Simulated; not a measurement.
CaC$_{2}$: how the free axis answers a strain

CaC$_{2}$, Immm, a = 3.778 Å, b = 4.871 Å, c = 5.330 Å. The structure is a Materials Project entry; whether it is the stable form wasn't checked. The program: r2SCAN, PAW, 500 eV, Γ-centred 6×6×4 mesh on 6 atoms, Gaussian smearing 0.02 eV; no spin polarisation. Series: biaxial strain in the a-b plane, c and atoms relaxed; x is the strain in per cent. y is the change of c in per cent of 5.330 Å.

| x (%) | y (%) |
| --- | --- |
| -4.5 | 1.49 |
| -3.0 | 0.98 |
| -1.5 | ? |
| 0.0 | 0.00 |
| 1.5 | -0.47 |
| 3.0 | -0.94 |
| 4.5 | -1.39 |

**Question.** Fit y = c1 x + c2 x² to the other rows, say what c1 measures, and predict the missing y.

**Answer.** Least squares on the rows shown. y = −0.3199 x + 0.002438 x². With no stress along c, c1 = −(C13 + C23)/C33 = -0.320. At x = -1.5 the fit asked for gives 0.49 %. The run gave 0.49 %, the same to the digits shown.

Cost: 14 of the runs behind this (inputs of 6 atoms) needed 13 to 73 s of wall time each (median 37 s), on one thread (processor not recorded). The program was a development build.
